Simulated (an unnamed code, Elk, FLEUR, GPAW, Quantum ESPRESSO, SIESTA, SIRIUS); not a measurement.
CsSnI3: programs and potentials compared

```
Cs I Sn
1.0
     6.20570    0.00000    0.00000
     0.00000    6.20570    0.00000
     0.00000    0.00000    6.20570
Cs I Sn
1 3 1
Direct
  0.00000 0.00000 0.00000
  0.50000 0.50000 0.00000
  0.50000 0.00000 0.50000
  0.00000 0.50000 0.50000
  0.50000 0.50000 0.50000
```

The cell was measured well above room temperature.

Alike in all runs: task band structure; functional LDA; k mesh 5 × 5 × 5; occupations fermi-dirac, width 0.05 eV; no spin polarisation; no spin-orbit coupling. LDA stands for any of its common fits. Pressure is positive in compression and, in plane waves, holds the error of the finite cutoff. Gaps are the smaller of the mesh's and the band path's.

| program and potentials | plane-wave cutoff (eV) | notes | band gap (eV) | pressure (GPa) |
| --- | --- | --- | --- | --- |
| SIESTA, files PseudoDojo sr-lda-0.4.1-standard, DZP (energy shift 0.003 Ry; two zetas on semicore shells; d shell added on Cs) | - | atomic basis | 0.28 | -1.43 |
| GPAW, the program's PAW data sets (release 1.2.1) made for this functional | 600 | - | 0.29 | -1.57 |
| Elk, all-electron APW+lo | - | - | 0.31 | - |
| Quantum ESPRESSO, GBRV 1.5 LDA | 925 | - | 0.30 | -1.62 |
| unnamed code, all-electron LAPW, scalar-relativistic | - | - | ? | ? |
| SIRIUS, all-electron FP-LAPW, apw+lo standard | - | - | 0.31 | - |
| FLEUR, all-electron, FLAPW | - | - | 0.30 | - |

Estimate from the other rows what the run with the unnamed code, all-electron LAPW, scalar-relativistic gave.

Band gap 0.31 eV; pressure -1.56 GPa. The other rows, which needn't bracket it: band gap 0.28 to 0.31; pressure -1.62 to -1.43.

Time and hardware: LDA band structure in the unnamed code, 8.3 s on 4 threads. The hosts were shared, and the unnamed code was a development build. The version of Quantum ESPRESSO was 7.5.
